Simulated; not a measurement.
# Y: changes ranked by their effect on the pressure

```
CELL_PARAMETERS angstrom
0.00000 2.55199 2.55199
2.55199 0.00000 2.55199
2.55199 2.55199 0.00000
ATOMIC_POSITIONS crystal
Y 0.00000 0.00000 0.00000
```

Structure from Materials Project entry mp-9 (possibly hypothetical), not relaxed further.

Spin polarisation is left out, and whether a magnetic state lies lower isn't shown here.

Method: DFT, r2SCAN, all-electron LAPW, scalar-relativistic.

Sampling and basis: a Γ-centred 12×12×12 k mesh, Fermi–Dirac smearing of 0.03 eV, basis error target 0.25 meV/atom, no spin polarisation.

In this reference run the pressure is 0.0 GPa (positive in compression). Each change below is made alone, on the same k mesh, with fractional coordinates held unless an atom is moved; x, y and z are the Cartesian axes.

Task: One change shifts the pressure by +0.8 GPa. Which?
A. no relativity
B. functional lda
C. volume scaled by 1.02
D. volume scaled by 0.98
E. functional pbesol

Result: D. The others give: functional lda, -4.5 GPa; volume scaled by 1.02, -0.7 GPa; functional pbesol, -2.8 GPa; no relativity, -0.3 GPa.

Cost: 6 timed runs behind this needed 4.6 to 8.8 s of wall time each (median 7.1 s), on one thread (processor not recorded). Launch command: `dft run input.yaml --threads 1 --pin off --max-ram 2048MiB --backend cpu --events-out ev --progress --plain --runs-dir out`. The program was a development build.
